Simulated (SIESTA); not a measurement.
CuO (Tenorite): band structure with LDA

CuO (Tenorite):

```
Cu O
1.0
     2.34185   -1.71130    0.00000
     2.34185    1.71130    0.00000
    -0.85003    0.00000    5.05787
Cu O
2 2
Cartesian
  0.7459 -0.8557 2.5289
  1.1709 0.8557 0.0000
  1.7043 0.2793 3.7934
  2.1293 -0.2793 1.2645
```

* Program: SIESTA 5.4.2
* Task: band structure
* Functional: LDA
* Potentials or basis: PseudoDojo 0.4 standard (LDA files)
* Basis: DZP (energy shift 0.003 Ry; two zetas on semicore shells)
* Grid cutoff: 800 Ry
* Energy shift: 0.003 Ry
* k mesh: 10 × 10 × 5
* Occupations: fermi-dirac, width 0.05 eV
* Spin: no spin polarisation

The pressure is -8.0 GPa, the largest force is 0.310 eV/Å and the band gap on the k mesh is none (metal or under the smearing width).

Forces on the atoms (eV/Å):
```
Cu   0.000  0.000  0.000
Cu   0.000  0.000  0.000
O    0.000 -0.310  0.000
O    0.000  0.310  0.000
```

Stress tensor (GPa, compression positive):
```
-8.14  0.00 -0.72
 0.00 -6.06  0.00
-0.72  0.00 -9.90
```

Levels at the corners of the path, in eV from the Fermi level:
```tsv
point	band 22	band 23	band 24	band 25	band 26	band 27	band 28	band 29
Γ	-2.21	-2.13	-1.63	0.26	0.96	1.87	6.12	8.36
Y	-2.10	-1.76	-1.14	-0.55	1.08	3.38	8.36	8.80
F	-1.81	-1.33	-1.25	-0.63	0.17	4.31	6.42	9.85
L	-1.62	-1.21	-1.21	-0.46	-0.46	5.33	5.33	9.97
I	-1.77	-1.41	-1.41	-0.32	-0.32	5.97	5.97	9.87
I1	-1.77	-1.41	-1.41	-0.32	-0.32	5.97	5.97	9.87
Z	-2.21	-1.44	-1.44	0.24	0.24	4.06	4.06	12.34
F1	-1.81	-1.33	-1.25	-0.63	0.17	4.31	6.42	9.85
Y	-2.10	-1.76	-1.14	-0.55	1.08	3.38	8.36	8.80
X1	-1.99	-1.44	-1.26	-1.23	0.90	4.92	7.43	8.84
X	-1.99	-1.44	-1.26	-1.23	0.90	4.92	7.43	8.84
Γ	-2.21	-2.13	-1.63	0.26	0.96	1.87	6.12	8.36
N	-1.54	-1.45	-1.35	-0.02	0.26	4.98	6.56	7.18
M	-2.13	-1.71	-1.54	-0.05	0.77	5.19	6.93	8.28
Γ	-2.21	-2.13	-1.63	0.26	0.96	1.87	6.12	8.36
```

It took 51 s on 1 thread of Intel(R) Xeon(R) Platinum 8488C (Sapphire Rapids) (shared host), peak memory 0.33 GiB.

Caveat: short orbitals over semicore shells can move pressures by several GPa; the basis of atomic orbitals isn't converged, which shifts pressures, moduli and gaps; the run has no spin polarisation; semilocal functionals often make such compounds metallic where correlation or magnetic order opens a gap, which also shifts bond lengths. With open d or f shells a metallic result of LDA can be an artefact of self-interaction; +U or a hybrid may open a gap.
